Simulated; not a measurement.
Li3As — ⁷⁵As nuclear quadrupole resonance

Cell: a COD entry, its atoms then relaxed with PBE in this cell.

```cif
data_Li3As
_symmetry_space_group_name_H-M 'P6_3/mmc'
_symmetry_Int_Tables_number 194
_cell_length_a 4.3870
_cell_length_b 4.3870
_cell_length_c 7.8100
_cell_angle_alpha 90.000
_cell_angle_beta 90.000
_cell_angle_gamma 120.000
loop_
_atom_site_label
_atom_site_type_symbol
_atom_site_symmetry_multiplicity
_atom_site_Wyckoff_symbol
_atom_site_fract_x
_atom_site_fract_y
_atom_site_fract_z
Li1 Li 2 b 0.0000 0.0000 0.2500
Li3 Li 4 f 0.3333 0.6667 0.5847
As As 2 c 0.3333 0.6667 0.2500
```

One atom of each set is listed.

The numbers come from a DFT calculation (PBE, plane waves and PAW (field gradients read without the response of the frozen cores, which leaves them typically 4 to 6 % off), scalar-relativistic, 420 eV cutoff, Γ-centred 7×7×4 k-points, Fermi–Dirac smearing 0.02 eV).

⁷⁵As: I = 3/2, Q = 311.0 mb (year-2017 value). Static lattice, zero field.

Question: Predict the zero-field ⁷⁵As lines of each site.

Answer: For I = 3/2 there is one line, ν = (|C_Q|/2)(1 + η²/3)^½.

| site | atoms | V_zz (10²¹ V/m²) | C_Q (MHz) | η | line frequencies (MHz) |
| --- | --- | --- | --- | --- | --- |
| As | 2 | 2.41 | 18.2 | 0.00 | 9.08 |

An axis of threefold or higher order runs through As, so V_zz lies along it and η is zero.

Run time: the run behind this (8 atoms in its input) took 5.7 s on one thread of AMD EPYC 9R45 (Zen 5), with a peak memory of 0.48 GiB. The command was `dft run input.yaml --threads 1 --pin off --max-ram 3072MiB --backend cpu --events-out ev --progress --plain --runs-dir out`. The host was shared, and the program was a development build.
